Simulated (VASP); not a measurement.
# GaP in VASP: one cell, several levels of theory

Zincblende GaP is computed at one geometry. Runs: PBE, r2SCAN, LDA, PBEsol, PBE+SOC, the dielectric response in PBE. The results are then set beside those of the unnamed code for the same cell.

Program: VASP 6.6.1. PAW datasets, plane waves. The values are computed, spin-unpolarised, and not measurements.

**The experiment to reproduce.**

From “Stacking defects in GaP nanowires: Electronic structure and optical properties”, 2018, arxiv:1810.01194, for a bulk crystal of GaP at 10 K: band gap 2.34 eV (indirect).

The runs below are set against these values where they give the same quantity.

## 1. Starting point

The cell comes from an earlier relaxation with r2SCAN in another program.

It is cubic, F-43m (No. 216); conventional cell a = 5.451 Å, 20.24 Å³ an atom. Around Ga lie 4 P at 2.36 Å; around P lie 4 Ga at 2.36 Å.

The structure in full:

```
CELL_PARAMETERS angstrom
0.00000 2.72540 2.72540
2.72540 0.00000 2.72540
2.72540 2.72540 0.00000
ATOMIC_POSITIONS crystal
Ga 0.00000 0.00000 0.00000
P 0.25000 0.25000 0.25000
```

## 2. Single point with PBE

INCAR reads:

```
ENCUT = 520.000000
SIGMA = 0.020000
EDIFF = 1.00e-07
GGA = PE
PREC = Accurate
IBRION = -1
ISIF = 2
ISMEAR = -1
NBANDS = 16
NELM = 120
NSW = 0
LASPH = .TRUE.
LCHARG = .FALSE.
LWAVE = .FALSE.
LREAL = .FALSE.
```

KPOINTS reads:

```
KPOINTS created by Atomic Simulation Environment
0
Gamma
8 8 8
0 0 0
```

KPOINTS_OPT reads:

```
special points
7
Reciprocal
0.0000000000 0.0000000000 0.0000000000 1
0.5000000000 0.0000000000 0.5000000000 1
0.5000000000 0.2500000000 0.7500000000 1
0.3750000000 0.3750000000 0.7500000000 1
0.5000000000 0.5000000000 0.5000000000 1
0.6250000000 0.2500000000 0.6250000000 1
0.4500000000 0.0000000000 0.4500000000 1
```

POSCAR reads:

```
Ga P
 1.0000000000000000
    -0.0000000000000000    2.7253992941285432    2.7253992941285432
     2.7253992941285432    0.0000000000000000    2.7253992941285432
     2.7253992941285432    2.7253992941285432    0.0000000000000000
 Ga  P
   1   1
Cartesian
  0.0000000000000000 -0.0000000000000000 -0.0000000000000000
  1.3626996470642714  1.3626996470642714  1.3626996470642714
```

Potentials: the recommended PBE PAW datasets, 18 valence electrons in the neutral cell.

OSZICAR:

```text
N       E                     dE             d eps       ncg     rms          rms(c)
DAV:   1     0.776017221189E+02    0.77602E+02   -0.90855E+03   960   0.161E+03
DAV:   2    -0.355796138031E+01   -0.81160E+02   -0.77395E+02  1040   0.302E+02
DAV:   3    -0.929559644242E+01   -0.57376E+01   -0.57208E+01  1176   0.636E+01
DAV:   4    -0.938376476793E+01   -0.88168E-01   -0.88151E-01  1160   0.848E+00
DAV:   5    -0.938556689820E+01   -0.18021E-02   -0.18020E-02  1184   0.104E+00    0.425E+00
DAV:   6    -0.914255799286E+01    0.24301E+00   -0.37730E-01  1424   0.105E+01    0.281E+00
DAV:   7    -0.911539361305E+01    0.27164E-01   -0.95543E-02  1256   0.207E+00    0.112E+00
DAV:   8    -0.911568575696E+01   -0.29214E-03   -0.13358E-02  1072   0.140E+00    0.196E-01
DAV:   9    -0.911608166207E+01   -0.39591E-03   -0.13257E-03  1184   0.503E-01    0.797E-02
DAV:  10    -0.911615271276E+01   -0.71051E-04   -0.11141E-04  1416   0.116E-01    0.385E-02
DAV:  11    -0.911622376515E+01   -0.71052E-04   -0.96373E-05  1096   0.797E-02    0.496E-03
DAV:  12    -0.911622345051E+01    0.31465E-06   -0.26268E-06  1128   0.206E-02    0.315E-03
DAV:  13    -0.911622374109E+01   -0.29058E-06   -0.79577E-07  1192   0.730E-03    0.191E-03
DAV:  14    -0.911622377485E+01   -0.33765E-07   -0.24475E-08   872   0.125E-03
   1 F= -.91162238E+01 E0= -.91162238E+01  d E =-.190357E-11
       N       E                     dE             ncg
DAV:   1     0.477249103135E+03   -0.44213E+04      240
DAV:   2    -0.958268155833E+02   -0.57308E+03      256
DAV:   3    -0.140116042485E+03   -0.44289E+02      272
DAV:   4    -0.140779745391E+03   -0.66370E+00      320
DAV:   5    -0.140792769433E+03   -0.13024E-01      248
DAV:   6    -0.140793376888E+03   -0.60746E-03      360
DAV:   7    -0.140793385508E+03   -0.86198E-05      264
DAV:   8    -0.140793385861E+03   -0.35333E-06      296
DAV:   9    -0.140793385868E+03   -0.68383E-08      192
```

The lines after F= are the extra pass for the points of KPOINTS_OPT, at fixed density; their E is not a total energy.

OUTCAR, selected sections:

```text
k-points           NKPTS =     29   k-points in BZ     NKDIM =     29   number of bands    NBANDS=     16

   NELECT =      18.0000    total number of electrons

   dimension x,y,z NGX =    30 NGY =   30 NGZ =   30
   dimension x,y,z NGXF=    60 NGYF=   60 NGZF=   60

  energy-cutoff  :      520.00
  volume of cell :       40.49
      direct lattice vectors                 reciprocal lattice vectors
     0.000000000  2.725399294  2.725399294    -0.183459356  0.183459356  0.183459356
     2.725399294  0.000000000  2.725399294     0.183459356 -0.183459356  0.183459356
     2.725399294  2.725399294  0.000000000     0.183459356  0.183459356 -0.183459356

 k-points in reciprocal lattice and weights: KPOINTS created by Atomic Simulation Env
   0.00000000  0.00000000  0.00000000       0.002
   0.12500000  0.00000000  0.00000000       0.016
   0.25000000  0.00000000  0.00000000       0.016
   0.37500000  0.00000000  0.00000000       0.016
   0.50000000  0.00000000  0.00000000       0.008
   0.12500000  0.12500000  0.00000000       0.012
   0.25000000  0.12500000  0.00000000       0.047
   0.37500000  0.12500000  0.00000000       0.047
[... 21 more k-points ...]

 E-fermi :   5.0859

 k-point     1 :       0.0000    0.0000    0.0000
  band No.  band energies     occupation
      1      -9.9002      2.00000
      2      -9.9002      2.00000
      3      -9.9002      2.00000
      4      -9.8005      2.00000
      5      -9.8005      2.00000
      6      -7.8397      2.00000
      7       4.6509      2.00000
      8       4.6509      2.00000
      9       4.6509      2.00000
     10       6.4759      0.00000
     11       8.5402      0.00000
     12       8.5402      0.00000
     13       8.5402      0.00000
     14      13.4569      0.00000
     15      14.4379      0.00000
     16      14.4379      0.00000

 k-point     2 :       0.1250    0.0000    0.0000
  band No.  band energies     occupation
      1      -9.9139      2.00000
      2      -9.8955      2.00000
      3      -9.8955      2.00000
      4      -9.8006      2.00000
      5      -9.8006      2.00000
      6      -7.6373      2.00000
      7       3.0229      2.00000
      8       4.4214      2.00000
      9       4.4214      2.00000
     10       7.1006      0.00000
     11       8.8900      0.00000
     12       8.8900      0.00000
     13       9.1222      0.00000
     14      13.8154      0.00000
     15      13.8154      0.00000
     16      14.3525      0.00000

 k-point     3 :       0.2500    0.0000    0.0000
  band No.  band energies     occupation
      1      -9.9440      2.00000
      2      -9.8855      2.00000
      3      -9.8855      2.00000
      4      -9.7993      2.00000
      5      -9.7993      2.00000
      6      -7.0639      2.00000
      7       0.7766      2.00000
      8       3.9889      2.00000
      9       3.9889      2.00000
     10       6.8070      0.00000
     11       9.3968      0.00000
     12       9.3968      0.00000
     13      11.0025      0.00000
     14      13.6328      0.00000
     15      13.6328      0.00000
     16      14.5795      0.00000

 k-point     4 :       0.3750    0.0000    0.0000
  band No.  band energies     occupation
      1      -9.9711      2.00000
      2      -9.8778      2.00000
      3      -9.8778      2.00000
      4      -9.7955      2.00000
      5      -9.7955      2.00000
      6      -6.2642      2.00000
      7      -1.1147      2.00000
      8       3.6541      2.00000
      9       3.6541      2.00000
     10       6.4519      0.00000
     11       9.4430      0.00000
     12       9.4430      0.00000
     13      12.6716      0.00000
     14      14.5004      0.00000
     15      14.8298      0.00000
     16      14.8298      0.00000

 k-point     5 :       0.5000    0.0000    0.0000
  band No.  band energies     occupation
      1      -9.9817      2.00000
      2      -9.8754      2.00000
      3      -9.8754      2.00000
      4      -9.7932      2.00000
      5      -9.7932      2.00000
      6      -5.7742      2.00000
      7      -1.9793      2.00000
      8       3.5337      2.00000
      9       3.5337      2.00000
     10       6.3228      0.00000
     11       9.3722      0.00000
     12       9.3722      0.00000
     13      12.9373      0.00000
     14      15.5392      0.00000
     15      16.3376      0.00000
     16      16.3376      0.00000

 k-point     6 :       0.1250    0.1250    0.0000
  band No.  band energies     occupation
      1      -9.9227      2.00000
      2      -9.8910      2.00000
      3      -9.8910      2.00000
      4      -9.8046      2.00000
      5      -9.7974      2.00000
      6      -7.5701      2.00000
      7       3.1020      2.00000
      8       4.0038      2.00000
      9       4.0038      2.00000
     10       7.6240      0.00000
     11       8.1545      0.00000
     12       9.4853      0.00000
     13       9.4853      0.00000
     14      12.7678      0.00000
     15      14.6823      0.00000
     16      14.7194      0.00000

 k-point     7 :       0.2500    0.1250    0.0000
  band No.  band energies     occupation
      1      -9.9464      2.00000
      2      -9.8826      2.00000
      3      -9.8805      2.00000
      4      -9.8077      2.00000
      5      -9.7944      2.00000
      6      -7.1193      2.00000
      7       1.3728      2.00000
      8       3.5174      2.00000
      9       3.5493      2.00000
     10       7.5897      0.00000
     11       8.5677      0.00000
     12      10.2195      0.00000
     13      10.3426      0.00000
     14      12.6977      0.00000
     15      14.6781      0.00000
     16      15.7889      0.00000

 k-point     8 :       0.3750    0.1250    0.0000
  band No.  band energies     occupation
      1      -9.9701      2.00000
      2      -9.8759      2.00000
      3      -9.8718      2.00000
      4      -9.8059      2.00000
      5      -9.7916      2.00000
      6      -6.3769      2.00000
      7      -0.5320      2.00000
      8       2.9750      2.00000
      9       3.2281      2.00000
     10       7.3810      0.00000
     11       9.0772      0.00000
     12      10.3330      0.00000
     13      11.0630      0.00000
     14      14.3187      0.00000
     15      15.4988      0.00000
     16      15.5381      0.00000

[... the tables of k-points 9 to 29 left out ...]

  Total        0.6234360      0.6234360      0.6234360      0.0000000      0.0000000      0.0000000
  in kB       24.6707342     24.6707342     24.6707342      0.0000000      0.0000000      0.0000000
  external PRESSURE =      24.6707342 kB  Pullay stress =       0.0000000 kB

 POSITION                                       TOTAL-FORCE (eV/Angst)
 -----------------------------------------------------------------------------------
      0.00000      0.00000      0.00000        -0.000000     -0.000000      0.000000
      1.36270      1.36270      1.36270         0.000000      0.000000     -0.000000
 -----------------------------------------------------------------------------------
    total drift:                                0.000002      0.000002      0.000002

  FREE ENERGIE OF THE ION-ELECTRON SYSTEM (eV)
  ---------------------------------------------------
  free  energy   TOTEN  =        -9.1162237749 eV

  energy  without entropy=       -9.1162237749  energy(sigma->0) =       -9.11622377
```

The levels at the points of KPOINTS_OPT are read from vasprun.xml.

Levels at the named points, in eV from the top of band v (v: the last filled band by count, c: the next):

| point | v−1 | v | c | c+1 |
| --- | --- | --- | --- | --- |
| Γ | 0.00 | 0.00 | 1.83 | 3.89 |
| X | -2.68 | -2.68 | 1.66 | 1.82 |
| W | -3.57 | -3.42 | 4.71 | 4.86 |
| K | -3.93 | -2.25 | 2.19 | 4.80 |
| L | -1.12 | -1.12 | 1.67 | 4.72 |
| U | -3.93 | -2.25 | 2.19 | 4.80 |

Gap with PBE: 1.60 eV, valence top at Γ, conduction bottom at (0.45, 0.00, 0.45). Least direct gap: 1.83 eV. Pressure: 2.47 GPa; the forces vanish within 0.01 eV/Å.

## 3. r2SCAN at this geometry

INCAR reads:

```
ENCUT = 520.000000
SIGMA = 0.010000
EDIFF = 1.00e-07
ALGO = Normal
METAGGA = R2SCAN
PREC = Accurate
IBRION = -1
ISIF = 2
ISMEAR = 0
NBANDS = 16
NELM = 120
NSW = 0
LASPH = .TRUE.
LCHARG = .FALSE.
LWAVE = .FALSE.
LREAL = .FALSE.
```

KPOINTS is that of step 2.

KPOINTS_OPT is that of step 2.

POSCAR is that of step 2.

OSZICAR:

```text
N       E                     dE             d eps       ncg     rms          rms(c)
DAV:   1     0.651257277644E+02    0.65126E+02   -0.93274E+03   960   0.166E+03
DAV:   2    -0.177522759579E+02   -0.82878E+02   -0.79066E+02  1040   0.310E+02
DAV:   3    -0.236496721597E+02   -0.58974E+01   -0.58806E+01  1160   0.654E+01
DAV:   4    -0.237390095598E+02   -0.89337E-01   -0.89316E-01  1144   0.869E+00
DAV:   5    -0.237408182041E+02   -0.18086E-02   -0.18086E-02  1176   0.108E+00    0.483E+00
DAV:   6    -0.214671389224E+02    0.22737E+01   -0.58797E-01  1160   0.146E+01    0.313E+00
DAV:   7    -0.214585106560E+02    0.86283E-02   -0.20463E-01  1104   0.373E+00    0.164E+00
DAV:   8    -0.214628608353E+02   -0.43502E-02   -0.97010E-03  1176   0.788E-01    0.669E-01
DAV:   9    -0.214630999166E+02   -0.23908E-03   -0.18871E-03  1128   0.440E-01    0.704E-02
DAV:  10    -0.214630904201E+02    0.94965E-05   -0.14085E-04  1120   0.857E-02    0.371E-02
DAV:  11    -0.214630873477E+02    0.30724E-05   -0.18824E-05  1192   0.359E-02    0.736E-03
DAV:  12    -0.214630855919E+02    0.17558E-05   -0.16451E-06  1160   0.102E-02    0.322E-03
DAV:  13    -0.214630868303E+02   -0.12384E-05   -0.33440E-07  1144   0.841E-03    0.149E-03
DAV:  14    -0.214630872479E+02   -0.41752E-06   -0.29009E-08   672   0.248E-03    0.952E-04
DAV:  15    -0.214630871244E+02    0.12347E-06   -0.14937E-08   584   0.252E-03    0.255E-04
DAV:  16    -0.214630871578E+02   -0.33443E-07   -0.27010E-09   608   0.726E-04
   1 F= -.21463087E+02 E0= -.21463087E+02  d E =-.435284E-48
       N       E                     dE             ncg
DAV:   1     0.432916469333E+03   -0.44656E+04      240
DAV:   2    -0.159961514911E+03   -0.59288E+03      256
DAV:   3    -0.205320080759E+03   -0.45359E+02      264
DAV:   4    -0.205991396413E+03   -0.67132E+00      320
DAV:   5    -0.206004182635E+03   -0.12786E-01      256
DAV:   6    -0.206004782208E+03   -0.59957E-03      368
DAV:   7    -0.206004786478E+03   -0.42698E-05      256
DAV:   8    -0.206004786574E+03   -0.96513E-07      272
```

From OUTCAR:

```text
k-points           NKPTS =     29   k-points in BZ     NKDIM =     29   number of bands    NBANDS=     16

   NELECT =      18.0000    total number of electrons

   dimension x,y,z NGX =    30 NGY =   30 NGZ =   30
   dimension x,y,z NGXF=    60 NGYF=   60 NGZF=   60

  energy-cutoff  :      520.00
  volume of cell :       40.49
      direct lattice vectors                 reciprocal lattice vectors
     0.000000000  2.725399294  2.725399294    -0.183459356  0.183459356  0.183459356
     2.725399294  0.000000000  2.725399294     0.183459356 -0.183459356  0.183459356
     2.725399294  2.725399294  0.000000000     0.183459356  0.183459356 -0.183459356

 k-points in reciprocal lattice and weights: KPOINTS created by Atomic Simulation Env
   0.00000000  0.00000000  0.00000000       0.002
   0.12500000  0.00000000  0.00000000       0.016
   0.25000000  0.00000000  0.00000000       0.016
   0.37500000  0.00000000  0.00000000       0.016
   0.50000000  0.00000000  0.00000000       0.008
   0.12500000  0.12500000  0.00000000       0.012
   0.25000000  0.12500000  0.00000000       0.047
   0.37500000  0.12500000  0.00000000       0.047
[... 21 more k-points ...]

 E-fermi :   4.5609

 k-point     1 :       0.0000    0.0000    0.0000
  band No.  band energies     occupation
      1     -10.5286      2.00000
      2     -10.5286      2.00000
      3     -10.5286      2.00000
      4     -10.4149      2.00000
      5     -10.4149      2.00000
      6      -8.5599      2.00000
      7       4.4604      2.00000
      8       4.4604      2.00000
      9       4.4604      2.00000
     10       6.8030      0.00000
     11       8.6512      0.00000
     12       8.6513      0.00000
     13       8.6513      0.00000
     14      13.9221      0.00000
     15      14.7334      0.00000
     16      14.7334      0.00000

 k-point     2 :       0.1250    0.0000    0.0000
  band No.  band energies     occupation
      1     -10.5448      2.00000
      2     -10.5236      2.00000
      3     -10.5235      2.00000
      4     -10.4149      2.00000
      5     -10.4149      2.00000
      6      -8.3464      2.00000
      7       2.8353      2.00000
      8       4.2221      2.00000
      9       4.2221      2.00000
     10       7.3437      0.00000
     11       9.0176      0.00000
     12       9.0177      0.00000
     13       9.3234      0.00000
     14      14.1068      0.00000
     15      14.1068      0.00000
     16      14.8336      0.00000

 k-point     3 :       0.2500    0.0000    0.0000
  band No.  band energies     occupation
      1     -10.5795      2.00000
      2     -10.5126      2.00000
      3     -10.5126      2.00000
      4     -10.4136      2.00000
      5     -10.4136      2.00000
      6      -7.7441      2.00000
      7       0.4949      2.00000
      8       3.7702      2.00000
      9       3.7703      2.00000
     10       7.0019      0.00000
     11       9.5487      0.00000
     12       9.5488      0.00000
     13      11.3443      0.00000
     14      13.9325      0.00000
     15      13.9325      0.00000
     16      15.0204      0.00000

 k-point     4 :       0.3750    0.0000    0.0000
  band No.  band energies     occupation
      1     -10.6098      2.00000
      2     -10.5040      2.00000
      3     -10.5040      2.00000
      4     -10.4099      2.00000
      5     -10.4099      2.00000
      6      -6.9084      2.00000
      7      -1.4821      2.00000
      8       3.4186      2.00000
      9       3.4187      2.00000
     10       6.6328      0.00000
     11       9.5934      0.00000
     12       9.5934      0.00000
     13      13.0513      0.00000
     14      14.9803      0.00000
     15      15.2033      0.00000
     16      15.2033      0.00000

 k-point     5 :       0.5000    0.0000    0.0000
  band No.  band energies     occupation
      1     -10.6214      2.00000
      2     -10.5012      2.00000
      3     -10.5012      2.00000
      4     -10.4075      2.00000
      5     -10.4075      2.00000
      6      -6.3990      2.00000
      7      -2.3836      2.00000
      8       3.2918      2.00000
      9       3.2919      2.00000
     10       6.4997      0.00000
     11       9.5176      0.00000
     12       9.5176      0.00000
     13      13.2933      0.00000
     14      16.1020      0.00000
     15      16.7901      0.00000
     16      16.7901      0.00000

 k-point     6 :       0.1250    0.1250    0.0000
  band No.  band energies     occupation
      1     -10.5546      2.00000
      2     -10.5188      2.00000
      3     -10.5188      2.00000
      4     -10.4192      2.00000
      5     -10.4115      2.00000
      6      -8.2757      2.00000
      7       2.9410      2.00000
      8       3.7896      2.00000
      9       3.7896      2.00000
     10       7.7818      0.00000
     11       8.3877      0.00000
     12       9.6433      0.00000
     13       9.6434      0.00000
     14      13.0414      0.00000
     15      14.9913      0.00000
     16      15.2098      0.00000

 k-point     7 :       0.2500    0.1250    0.0000
  band No.  band energies     occupation
      1     -10.5818      2.00000
      2     -10.5096      2.00000
      3     -10.5074      2.00000
      4     -10.4225      2.00000
      5     -10.4083      2.00000
      6      -7.8021      2.00000
      7       1.1261      2.00000
      8       3.2814      2.00000
      9       3.3355      2.00000
     10       7.7281      0.00000
     11       8.7861      0.00000
     12      10.4173      0.00000
     13      10.5658      0.00000
     14      13.0234      0.00000
     15      15.0079      0.00000
     16      16.2879      0.00000

 k-point     8 :       0.3750    0.1250    0.0000
  band No.  band energies     occupation
      1     -10.6087      2.00000
      2     -10.5020      2.00000
      3     -10.4977      2.00000
      4     -10.4207      2.00000
      5     -10.4055      2.00000
      6      -7.0256      2.00000
      7      -0.8709      2.00000
      8       2.7469      2.00000
      9       2.9769      2.00000
     10       7.5413      0.00000
     11       9.2516      0.00000
     12      10.5308      0.00000
     13      11.3295      0.00000
     14      14.7511      0.00000
     15      15.9357      0.00000
     16      15.9685      0.00000

[... the tables of k-points 9 to 29 left out ...]

  Total       -0.0075793     -0.0075793     -0.0075793     -0.0000000      0.0000000      0.0000000
  in kB       -0.2999283     -0.2999283     -0.2999283     -0.0000000      0.0000000      0.0000000
  external PRESSURE =      -0.2999283 kB  Pullay stress =       0.0000000 kB

 POSITION                                       TOTAL-FORCE (eV/Angst)
 -----------------------------------------------------------------------------------
      0.00000      0.00000      0.00000         0.000000      0.000000      0.000000
      1.36270      1.36270      1.36270        -0.000000     -0.000000     -0.000000
 -----------------------------------------------------------------------------------
    total drift:                                0.000010      0.000010      0.000010

  FREE ENERGIE OF THE ION-ELECTRON SYSTEM (eV)
  ---------------------------------------------------
  free  energy   TOTEN  =       -21.4630871578 eV

  energy  without entropy=      -21.4630871578  energy(sigma->0) =      -21.46308716
```

The levels at the points of KPOINTS_OPT are read from vasprun.xml.

Levels at the named points, in eV from the top of band v (v: the last filled band by count, c: the next):

| point | v−1 | v | c | c+1 |
| --- | --- | --- | --- | --- |
| Γ | 0.00 | 0.00 | 2.34 | 4.19 |
| X | -2.80 | -2.80 | 1.91 | 2.10 |
| W | -3.70 | -3.54 | 5.04 | 5.30 |
| K | -4.07 | -2.35 | 2.48 | 5.19 |
| L | -1.17 | -1.17 | 2.04 | 5.06 |
| U | -4.07 | -2.35 | 2.48 | 5.19 |

r2SCAN gives an indirect gap of 1.86 eV, from Γ to (0.45, 0.00, 0.45); the least direct gap is 2.34 eV. The pressure is -0.03 GPa; the forces vanish within 0.01 eV/Å.

[end of part 1 of 3]
